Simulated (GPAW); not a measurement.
Crystal: Ti2AlC.

```xyz
8
Lattice="3.0574 0.0000 0.0000 -1.5287 2.6478 0.0000 0.0000 0.0000 13.6860" Properties=species:S:1:pos:R:3 pbc="T T T"
Ti    0.0000    1.7652    5.6932
Ti    1.5287    0.8826   12.5362
Ti    1.5287    0.8826    7.9928
Ti    0.0000    1.7652    1.1498
Al    1.5287    0.8826    3.4215
Al    0.0000    1.7652   10.2645
C     0.0000    0.0000    6.8430
C     0.0000    0.0000    0.0000
```

The cell comes from a database or a generator and needn't be the stable form of this composition.

Base run:

```yaml
Program: GPAW 26.7.0
Functional: PBEsol
Potentials_or_basis: PAW data sets generated in the run's folder for this functional
Cutoff: 800 eV
Basis: pw
k_mesh: 7 × 7 × 2
Occupations: fermi-dirac, width 0.05 eV
Spin: no spin polarisation
```

Its results: pressure -2.9 GPa; largest force 0.277 eV/Å.

Question: The run is repeated on the same cell with these changes: functional from PBEsol to r2SCAN; potentials or basis from PAW data sets generated in the run's folder for this functional to GPAW PAW data sets (gpaw-data 1.2.1). What comes out?

Answer: Pressure 0.1 GPa; largest force 0.063 eV/Å.

Caveats: the PAW data sets were made with another functional, which shifts forces and pressure a little (some runs).

Not every run made on this cell is shown here.

Wall times with 8 atoms in the input: PBEsol band structure, 6 min; r2SCAN band structure, 13 min. They ran on one thread of Arm Neoverse V2. This isn't a like-for-like benchmark. The hosts were shared, so the times are rough.
